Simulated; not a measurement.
# What moves the gap on the k mesh of AgI?

```xyz
4
Lattice="4.5800 0.0000 0.0000 0.0000 4.5800 0.0000 0.0000 0.0000 6.0000" Properties=species:S:1:pos:R:3 pbc="T T T"
Ag    0.0000    0.0000    0.0000
Ag    2.2900    2.2900    0.0000
I     2.2900    0.0000    1.8000
I     0.0000    2.2900    4.2000
```

Atoms are numbered in the order listed.

Conventional cell: a = 4.580 Å, b = 4.580 Å, c = 6.000 Å, α = 90.00°, β = 90.00°, γ = 90.00°. Around Ag (atom 1) lie 4 I at 2.91 Å and 4 Ag at 3.24 Å. Around I (atom 3) lie 4 Ag at 2.91 Å.

The cell is COD entry 1509387, as deposited and not checked against the literature; nothing was relaxed.

The calculation used DFT, PBE, all-electron LAPW, scalar-relativistic.

Sampling and basis: a Γ-centred 5×5×4 k mesh, Fermi–Dirac smearing of 0.01 eV, basis error target 1 meV/atom, no spin polarisation.

Spin–orbit coupling is off unless a change turns it on.

Spin–orbit coupling changes the gaps of such heavy atoms strongly.

In this reference run the gap on the k mesh is 1.31 eV. Each change below is made alone, on the same k mesh, with fractional coordinates held unless an atom is moved; x, y and z are the Cartesian axes.

(1) Order the changes by the shift of the gap on the k mesh, most negative first.
A. spin-orbit coupling on
B. no relativity
C. equal xy, yz and zx engineering shear strains of -1 %
D. volume scaled by 1.06
E. equal xy, yz and zx engineering shear strains of +3 %

Results:

(1) A (-0.27 eV), E (-0.05 eV), C (-0.02 eV), D (+0.02 eV), B (+0.81 eV).

Run times: 6 timed runs behind this (inputs of 4 atoms) took 27 s to 5.8 min of wall time each (median 38 s), on one thread of various Arm Neoverse and Intel Xeon processors. Launch command: `dft run input.yaml --threads 1 --pin off --max-ram 4096MiB --backend cpu --events-out ev --progress --plain --runs-dir out`. The hosts were shared, and the program was a development build.
